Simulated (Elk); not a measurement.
# HfPd: equation of state with PBEsol

Crystal: HfPd.

```xyz
2
Lattice="3.3056 0.0000 0.0000 0.0000 3.3056 0.0000 0.0000 0.0000 3.3056" Properties=species:S:1:pos:R:3 pbc="T T T"
Hf    0.0000    0.0000    0.0000
Pd    1.6528    1.6528    1.6528
```

The cell comes from a database or a generator and needn't be the stable form of this composition.

```
Program             : Elk 11.2.3 (patched build)
Task                : equation of state
Functional          : PBEsol
Potentials or basis : APW+lo converged
rgkmax              : 10
k mesh              : 8 × 8 × 8
Occupations         : fermi-dirac, width 0.05 eV
Spin                : no spin polarisation
```

* Equilibrium volume: 17.76 Å³/atom
* Bulk modulus: 166 GPa
* Pressure derivative of the bulk modulus: 4.2

Energy against volume, from the lowest point:
```csv
volume (Å³/atom),energy (meV/atom)
16.976,19.52
17.337,5.47
17.699,0.00
18.060,2.41
18.421,11.72
18.782,27.40
19.143,48.72
```

All runs of the series together: 8.2 min on 4 threads of Intel(R) Xeon(R) Processor @ 2.50GHz (Skylake/Cascade Lake), with other jobs on the host.

The run has no spin-orbit coupling, so splittings on Hf are missing.
